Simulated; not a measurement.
Crystal: Ni3Ge.

```
Ge Ni
1.0
     3.53033    0.00000    0.00000
     0.00000    3.53033    0.00000
     0.00000    0.00000    3.53033
Ge Ni
1 3
Cartesian
  0.0000 0.0000 0.0000
  1.7652 1.7652 0.0000
  0.0000 1.7652 1.7652
  1.7652 0.0000 1.7652
```

The cell comes from a database or a generator and needn't be the stable form of this composition.

Base run:

```yaml
Program: an electronic-structure code
Functional: PBE
Potentials_or_basis: built-in PAW
Cutoff: "420 eV (not typed: the program's choice for these potentials)"
k_mesh: 6 × 6 × 6
Occupations: fermi-dirac, width 0.05 eV
Spin: collinear spin, ferromagnetic start
Starting_moments: "[0.0, 0.7333333333, 0.7333333333, 0.7333333333] μB"
Fixed_moment: 2.2 μB
```

Its results: pressure 13.2 GPa; site moments Ge +0.06; Ni +0.71 μB.

After a change of settings the same cell gave: pressure 27.4 GPa; site moments Ge +0.34; Ni +1.26 μB. Which change was it?
A. fixed moment from 2.2 μB to 6 μB; moments at the start from [0.0, 0.73, 0.73, 0.73] to [0.0, 2.0, 2.0, 2.0]
B. fixed moment from 2.2 μB to 3 μB; moments at the start from [0.0, 0.73, 0.73, 0.73] to [0.0, 1.0, 1.0, 1.0]
C. fixed moment from 2.2 μB to 3.8 μB; moments at the start from [0.0, 0.73, 0.73, 0.73] to [0.0, 1.27, 1.27, 1.27]
D. fixed moment from 2.2 μB to 4.5 μB; moments at the start from [0.0, 0.73, 0.73, 0.73] to [0.0, 1.5, 1.5, 1.5]

D.

Caveats: the total moment is fixed, so each spin has its own Fermi level; the thresholds are loose for stress.

Time and hardware: 7 timed runs behind this (PBE single point; inputs of 4 atoms) took 2.8 to 4.8 s of wall time each (median 3.4 s), on 2 threads of Arm Neoverse V1. Launch command: `dft run input.yaml --threads 2 --pin off --max-ram 5632MiB --backend cpu --events-out ev --progress --plain --runs-dir out`. The hosts were shared, so the times are rough. The program was a development build.
